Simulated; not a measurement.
Two runs on Ag

The cell is COD entry 9008459, as deposited and not checked against the literature; nothing was relaxed.

First run: DFT, LDA, all-electron LAPW, scalar-relativistic.

Command: `dft run input.yaml --threads 1 --pin off --max-ram 2048MiB --backend cpu --events-out ev --progress --plain --runs-dir out` The run took 10 s on 1 thread of Arm Neoverse V1, on a shared host, peak memory 0.29 GiB.

```yaml
crystal:
  lattice:
    - [0.0, 2.0431, 2.0431]
    - [2.0431, 0.0, 2.0431]
    - [2.0431, 2.0431, 0.0]
  atoms:
    - { symbol: Ag, position: [0.0, 0.0, 0.0] }
kpoints:
  mp_grid: { grid: [15, 15, 15] }
  band_path:
    path:
      - [0.0, 0.0, 0.0]
      - [0.5, 0.0, 0.5]
      - [0.625, 0.25, 0.625]
      - [0.375, 0.375, 0.75]
      - [0.0, 0.0, 0.0]
      - [0.5, 0.5, 0.5]
      - [0.5, 0.25, 0.75]
      - [0.5, 0.0, 0.5]
    npoints: 5
scf:
  occupations: { method: fermi_dirac, width: 0.05 }
hamiltonian:
  xc: lda
  pseudopotentials: { kind: all_electron, lapw: { basis_error: 0.001 } }
output:
  forces: true
  stress: true
  eigenvalues: true
```

Result: converged; pressure -7.45 GPa; 6 SCF iterations.

The input is then changed:

```diff
@@ -7,5 +7,5 @@
     - { symbol: Ag, position: [0.0, 0.0, 0.0] }
 kpoints:
-  mp_grid: { grid: [15, 15, 15] }
+  mp_grid: { grid: [10, 10, 10] }
   band_path:
     path:
@@ -28,3 +28,4 @@
   stress: true
   eigenvalues: true
+accuracy: medium
```

Question: Predict the outcome of the changed run.

Answer: It converged; energy at zero smearing +11.0 meV/atom from the first run; pressure -7.03 GPa; 6 SCF iterations.
